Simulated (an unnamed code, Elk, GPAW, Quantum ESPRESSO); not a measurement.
## BAs: equilibrium volume by level of theory

**What was measured.** The equilibrium volume of BAs (F-43m) is reported as 13.62 Å³/atom at 300 K (arxiv:1906.04101). The runs below try to reproduce it.

```
As B
1.0
     0.00000    2.38850    2.38850
     2.38850    0.00000    2.38850
     2.38850    2.38850    0.00000
As B
1 1
Direct
  0.75000 0.75000 0.75000
  0.00000 0.00000 0.00000
```

| rung | level | program and potentials | cutoff (eV) | k mesh | smearing | task | core time | chip | equilibrium volume (Å³/atom) | miss | notes |
| --- | --- | --- | --- | --- | --- | --- | --- | --- | --- | --- | --- |
| GGA + dispersion | BLYP+D4 | unnamed code, all-electron LAPW, scalar-relativistic | - | 10 × 10 × 10 | fermi-dirac 0.05 | relaxation of cell and atoms | 28 s | Arm Neoverse V1 | 13.51 | -0.8 % | - |
| GGA + dispersion | BLYP+D3(BJ) | GPAW, PAW data sets generated for this functional | 800 | 8 × 8 × 8 | fermi-dirac 0.05 | equation of state | - | Arm Neoverse V1 | 13.61 | -0.1 % | - |
| GGA + dispersion | PBEsol+D3(zero damping) | GPAW, PAW data sets generated for this functional | 800 | 8 × 8 × 8 | fermi-dirac 0.05 | equation of state | - | Arm Neoverse V1 | 13.43 | -1.4 % | - |
| GGA + dispersion | RPBE+D4 | GPAW, the program's PAW data sets (release 1.2.1) made for this functional | 800 | 8 × 8 × 8 | fermi-dirac 0.05 | equation of state | - | Arm Neoverse V1 | 13.23 | -2.9 % | - |
| GGA + dispersion | PBEsol+D4 | GPAW, PAW data sets generated for this functional | 800 | 8 × 8 × 8 | fermi-dirac 0.05 | equation of state | - | Arm Neoverse V1 | 13.37 | -1.8 % | - |
| non-local van der Waals functional | BEEF-vdW | GPAW, GPAW PAW data sets (gpaw-data 1.2.1) | 800 | 8 × 8 × 8 | fermi-dirac 0.05 | equation of state | - | Arm Neoverse V1 | 14.06 | +3.2 % | potentials made for PBE |
| GGA + dispersion | PBE+D3(BJ) | Quantum ESPRESSO, PseudoDojo 0.4.1 SR PBE standard | 1143 | 10 × 10 × 10 | fermi-dirac 0.05 | equation of state | - | Arm Neoverse V1 | 13.56 | -0.4 % | - |
| GGA | PBE | Elk, all-electron APW+lo, large basis | - | 10 × 10 × 10 | fermi-dirac 0.05 | equation of state | - | Arm Neoverse V1 | 13.90 | +2.1 % | - |

Times are single runs on shared hosts, so they are rough. All rows: no spin polarisation. Smearing widths are in eV. Meshes differ between rows, which moves values too. Meshes are those of the run's cell of 2 atoms unless a note names another. Relaxations start from the cell shown or near it and stop with a little pressure left. Misses use the values as printed. Runs on faulty files, with rough fits or with known faults for this quantity aren't shown. No row holds spin-orbit coupling.

By rung: GGA + dispersion 13.23 to 13.61; GGA 13.90; non-local van der Waals functional 14.06 (Å³/atom). Measured: 13.62 Å³/atom at 300 K (arxiv:1906.04101). Closest is BLYP+D3(BJ) (-0.1 %), and PBE misses by +2.1 % on plain settings. The runs are for a static lattice, while measurements hold temperature and zero-point motion.

Every row with a pairwise dispersion term falls below the measured volume, while plain PBE lies above it. BAs is a stiff, nearly non-polar sp³ network, so its volume is set mainly by covalent bonding against short-range repulsion. PBE typically makes such bonds slightly too long, and the added attraction, sizeable for polarisable As, pulls the lattice inward, from 13.90 to 13.56 Å³/atom with D3(BJ).

The size of that pull depends on the parent functional. RPBE alone normally gives larger cells than PBEsol, yet RPBE+D4 comes out smaller than PBEsol+D4. This suggests that a correction fitted to offset RPBE's weak binding in molecules overshoots at covalent bond distances. The near-exact BLYP+D3(BJ) value probably reflects a similar cancellation, since BLYP by itself is known to expand covalent solids.

Because vibrations expand this lattice, an accurate static volume should sit slightly below the measured one. PBE's true excess is therefore somewhat larger than it appears, and the smallest miss doesn't identify the best description of the bonding.

Quantum ESPRESSO was version 7.5.
